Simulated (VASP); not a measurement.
# ZnCdTeSe under changes of volume

One of the cells (30.429 Å³/atom); the others are scaled copies at fixed shape and fractional positions:

```
CELL_PARAMETERS angstrom
2.19990 1.27011 7.26032
-2.19990 1.27011 7.26032
0.00000 -2.54023 7.26032
ATOMIC_POSITIONS crystal
Te 0.50669 0.50669 0.50669
Cd 0.11829 0.11829 0.11829
Se 0.99487 0.99487 0.99487
Zn 0.63015 0.63015 0.63015
```

The cell comes from a database or a generator and needn't be the stable form of this composition.

| Item | Value |
| --- | --- |
| Program | VASP 6.6.1 |
| Functional | PBE |
| Potentials or basis | VASP PAW PBE potentials, release 64 (Te, Cd, Se, Zn) |
| Cutoff | 520 eV |
| k mesh | 7 × 7 × 7 |
| Occupations | fermi-dirac, width 0.05 eV |
| Spin | no spin polarisation |

```tsv
volume (Å³/atom)	energy over the lowest point (meV/atom)	pressure (GPa)	largest force (eV/Å)
28.043	14.20	3.0	0.143
28.639	5.08	1.9	0.103
29.236	0.00	0.9	0.065
30.429	0.28	-0.9	0.061
31.026	4.89	-1.6	0.083
31.623	?	?	?
```

Q: What does the run at 31.623 Å³/atom give?

A: Energy over the lowest point 12.06 meV/atom; pressure -2.2 GPa; largest force 0.104 eV/Å.

Worked out: A Birch-Murnaghan fit of order 3 (a polynomial in V^(-2/3)) to the other rows has its minimum at 29.80 Å³/atom with B0 = V·E''(V) = 43 GPa and B' = 4.8 at fixed shape and positions, which overstates the stiffness. It gives 12.05 meV/atom at 31.623 Å³/atom, against the run's 12.06, and -dE/dV = -2.2 GPa, against -2.2.

Energies are extrapolated to zero smearing.

Timing: 6 timed runs behind this (PBE equation of state; inputs of 4 atoms) took 3 to 5 min of wall time each (median 4 min), on one MPI rank of Intel Xeon 6975P-C (Granite Rapids). Launch command: `mpirun -np 1 vasp_std > vasp.out`. The hosts were shared with other jobs, which can slow a run.
